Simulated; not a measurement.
## YS: convergence with smearing width

Input of the first run (smearing width 0.3 eV); the others differ in this setting and in those tied to it:

The input input.yaml:

```yaml
crystal:
  lattice:
    - [0.0, 2.74365, 2.74365]
    - [2.74365, 0.0, 2.74365]
    - [2.74365, 2.74365, 0.0]
  atoms:
    - { symbol: "Y", position: [0.5, 0.5, 0.5] }
    - { symbol: S, position: [0.0, 0.0, 0.0] }
hamiltonian:
  xc: lda
  pseudopotentials: { kind: paw, source: jth, xc_functional: pbe }
kpoints:
  mp_grid: { grid: [7, 7, 7] }
scf:
  occupations: { method: gaussian, width: 0.3 }
output:
  forces: true
  stress: true
  eigenvalues: true
```

Potentials or basis: JTH PAW.

Command:

```sh
$ dft run input.yaml --threads 2 --pin off --max-ram 5632MiB --backend cpu --events-out ev --progress --plain --runs-dir out
```

Hardware: 2 threads of Intel(R) Xeon(R) 6975P-C (Granite Rapids) (shared host).

```
smearing width  energy less the tightest run, at zero smearing (meV/atom)  pressure (GPa)  SCF cycles  CPU time (s)  peak memory (GiB)
        0.3 eV                                                      -1.54           -3.81           7           1.4               0.38
        0.2 eV                                                      -1.48           -3.86           7           1.4               0.38
       0.15 eV                                                      -1.37           -3.88           7             1               0.36
        0.1 eV                                                      -1.01           -3.89           7          0.97               0.37
       0.05 eV                                                      -0.44           -3.90           7          0.94               0.36
      0.025 eV                                                      -0.14           -3.91           7             1               0.37
       0.01 eV                                                      -0.01           -3.93           7          0.99               0.36
      0.005 eV                                                       0.00           -3.95           7             1               0.37
```

Against the tightest run, the energy stays within 1 meV/atom from 0.05 eV on; the pressure stays within 0.1 GPa from 0.2 eV on. Narrower smearing needs a denser k mesh, so at a fixed mesh the narrowest width isn't the most accurate. The tightest run that finished is the yardstick and may itself not be fully converged.
